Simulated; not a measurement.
# Li2SiPbS4, settings compared

Input:

```yaml
crystal:
  lattice:
    - [-3.248104, 3.248104, 3.88724]
    - [3.248104, -3.248104, 3.88724]
    - [3.248104, 3.248104, -3.88724]
  atoms:
    - { symbol: Li, position: [0.75, 0.25, 0.5] }
    - { symbol: Li, position: [0.25, 0.75, 0.5] }
    - { symbol: Pb, position: [0.5, 0.5, 0.0] }
    - { symbol: Si, position: [0.0, 0.0, 0.0] }
    - { symbol: S, position: [0.34781, 0.34781, 0.38182] }
    - { symbol: S, position: [0.65219, 0.03401, 0.0] }
    - { symbol: S, position: [0.96599, 0.96599, 0.61818] }
    - { symbol: S, position: [0.03401, 0.65219, 0.0] }
  symmetry: { tolerance: 0.0003 }
kpoints:
  mp_grid: { grid: [4, 4, 4], shift: [0, 0, 0] }
magnetization:
  spin_polarized: false
scf:
  occupations: { method: fermi_dirac }
hamiltonian:
  pseudopotentials: { kind: paw }
  xc: pbe
basis:
  ecutwfc: 420
output:
  forces: true
  stress: true
  eigenvalues: true
relax:
  max_steps: 40
  cell: {}
```

Run with:

```bash
dft run input.yaml --threads 1 --pin off --max-ram 2560MiB --backend cpu --events-out ev --progress --plain --runs-dir out
```

Origin of the cell: a database entry, scaled a little.

The smearing width isn't typed, so it takes its default of 0.1 eV.

Output of this run (shortened):

```
SCF iter   1: F=—  HF=-16567.475891 eV  Δρ=8.90e-4  dr2=1.13e-3
SCF iter   2: F=—  HF=-16567.474661 eV  Δρ=5.09e-4  dr2=3.27e-4
SCF iter   3: F=—  HF=-16567.474929 eV  Δρ=2.74e-4  dr2=6.35e-5
SCF iter   4: F=—  HF=-16567.475197 eV  Δρ=4.96e-5  dr2=7.29e-6
SCF iter   5: F=—  HF=-16567.475197 eV  Δρ=1.61e-5  dr2=1.01e-6
SCF iter   6: F=-16567.475197 eV  HF=-16567.475197 eV  Δρ=3.92e-6  dr2=5.20e-8
relax step   1: F+E_penalty+E_count = -16567.475197 eV  Δ(F+E_penalty+E_count) = +0.000e0 eV  max|allowed force component| = 1.005e-1 eV/Å  Δτ_max = 0.0000 Å  P = +0.583 GPa  Ω = 164.044 Å³ […]
relax step   2: F+E_penalty+E_count = -16567.480927 eV  Δ(F+E_penalty+E_count) = -5.730e-3 eV  max|allowed force component| = 2.939e-2 eV/Å  Δτ_max = 0.0130 Å  P = +0.015 GPa  Ω = 165.919 Å³ […]
relax step   3: F+E_penalty+E_count = -16567.481635 eV  Δ(F+E_penalty+E_count) = -7.080e-4 eV  max|allowed force component| = 6.015e-3 eV/Å  Δτ_max = 0.0068 Å  P = -0.017 GPa  Ω = 165.833 Å³ […]
relax step   4: F+E_penalty+E_count = -16567.481870 eV  Δ(F+E_penalty+E_count) = -2.350e-4 eV  max|allowed force component| = 3.136e-3 eV/Å  Δτ_max = 0.0044 Å  P = -0.023 GPa  Ω = 165.851 Å³ […]
relax step   5: F+E_penalty+E_count = -16567.481918 eV  Δ(F+E_penalty+E_count) = -4.850e-5 eV  max|allowed force component| = 1.653e-3 eV/Å  Δτ_max = 0.0015 Å  P = -0.003 GPa  Ω = 165.840 Å³ […]
relax step   6: F+E_penalty+E_count = -16567.482029 eV  Δ(F+E_penalty+E_count) = -1.108e-4 eV  max|allowed force component| = 1.659e-3 eV/Å  Δτ_max = 0.0000 Å  P = -0.003 GPa  Ω = 165.840 Å³  stress off target by 5.89e-3 GPa […]
SCF 6 converged in 5 iterations: F = -16567.482029 eV  dr2 = 1.34e-11
basis re-selected at this cell: Δ(F+E_penalty+E_count) = -1.108e-4 eV, ΔP = +0.001 GPa vs the last step (what re-selecting the basis moved, of the pressure what is left beyond the Pulay corre […]
SCF converged after 5 iterations
Free energy (F): -16567.482029 eV
Harris-Foulkes:  -16567.482029 eV  (|F-HF|=4.37e-11)
Internal energy: -16567.482022 eV  (E = F + TS)
E sigma→0 (E₀):  -16567.482026 eV
Entropy (-TS):   -0.000007 eV (-0.001 meV/atom)
Fermi energy:    5.989324 eV
--- Per-component energies (eV) ---
  E_band       = -276.894461
  E_kinetic    = 801.167787
  E_local      = -2070.133474  (includes V_loc(G=0)·N_el)
  E_nonlocal   = 421.898752
  E_hartree    = 753.640982
  E_xc         = -688.475509
  E_vxc        = -559.694458  (∫ρ·V_xc dr)
  E_paw        = -13358.738856  (= ΣΔE_a)
  E_vpaw       = -377.415179  (= ΣTr[D̂ρ^β])
  E_aug_tail   = 0.000095  (compensation charges beyond the density's cutoff)
  E_ewald      = -2426.841800
  E_smearing   = -0.000007  (= −TS)
  Σ components = -16567.482029   (vs F -16567.482029, Δ=0.00e0)
--- Forces (eV/Å), atoms counted from 1 ---
  atom   1  Li    -0.000000    -0.000000     0.000000
  atom   2  Li    -0.000000     0.000000    -0.000000
  atom   3  Pb    -0.000000    -0.000000     0.000000
  atom   4  Si    -0.000000     0.000000    -0.000000
  atom   5  S     -0.001659    -0.001659    -0.000796
  atom   6  S     -0.001659     0.001659     0.000796
  atom   7  S      0.001659     0.001659    -0.000796
  atom   8  S      0.001659    -0.001659     0.000796
  max |Σ_I F_I| component: 1.86e-17 eV/Å
--- Stress (GPa, compression-positive) ---
       -0.005885       0.000000       0.000000
        0.000000      -0.005885      -0.000000
       -0.000000      -0.000000       0.003534
  P = ⅓ Tr σ = -0.0027 GPa (-0.027 kbar)
--- Relaxed structure (5 steps of the walk, 5 accepted, 1 SCFs on fresh bases) ---
  F+E_penalty+E_count = -16567.482029 eV   max|allowed force component| = 1.659e-3 eV/Å   (the final SCF, on the basis selected at the relaxed cell)
  cell:  # Å, volume = 165.8401 Å³
    - [-3.241015, 3.241015, 3.947003]
    - [3.241015, -3.241015, 3.947003]
    - [3.241015, 3.241015, -3.947003]
  atoms:
    - { symbol: Li, position: [0.750000, 0.250000, 0.500000] }
    - { symbol: Li, position: [0.250000, 0.750000, 0.500000] }
    - { symbol: Pb, position: [0.5, 0.5, 0.0] }
    - { symbol: Si, position: [0.0, 0.0, 0.0] }
    - { symbol: S, position: [0.347887, 0.347887, 0.381817] }
    - { symbol: S, position: [0.652113, 0.033930, 0.0] }
    - { symbol: S, position: [0.966070, 0.966070, 0.618183] }
    - { symbol: S, position: [0.033930, 0.652113, 0.0] }
```

The same input was run again with these changes:

1. `scf.n_extra_bands` default → 4; `scf.initial_density.chi_scale` default → 0.0
2. `scf.occupations.method` fermi_dirac → cold; `scf.occupations.width` default → 0.005; `kpoints.mp_grid.grid` [4, 4, 4] → [6, 6, 6]
3. `kpoints.mp_grid.grid` [4, 4, 4] → [5, 5, 5]; `scf.n_extra_bands` default → 32; `scf.algorithm` default → direct_min
4. `scf.convergence.dr2_threshold` default → 1.0e-05; typed moments: none

```csv
run,end,SCF iterations,volume (Å³/atom),max force component (eV/Å),moment (μB),ΔE(σ→0) (meV/atom)
base,converged,33,20.73,0.002,–,0
1,converged,35,20.73,0.002,–,0.00
2,converged,32,20.72,0.002,–,-0.35
3,converged,28,20.72,0.002,–,-0.37
4,converged,19,20.73,0.002,–,0.00
```

Energies are compared only where functional, datasets, charge and starting cell are the same.

Caveats of the base run: no spin-orbit coupling, though heavy elements are present; the relaxation held the start's symmetry, so the end may be a saddle point.

Run 4: the SCF threshold is loose for forces.

The base run ran for 26 s on 1 thread of Intel(R) Xeon(R) Platinum 8488C (Sapphire Rapids) (shared host), peak memory 0.46 GiB, from the program's own first density.
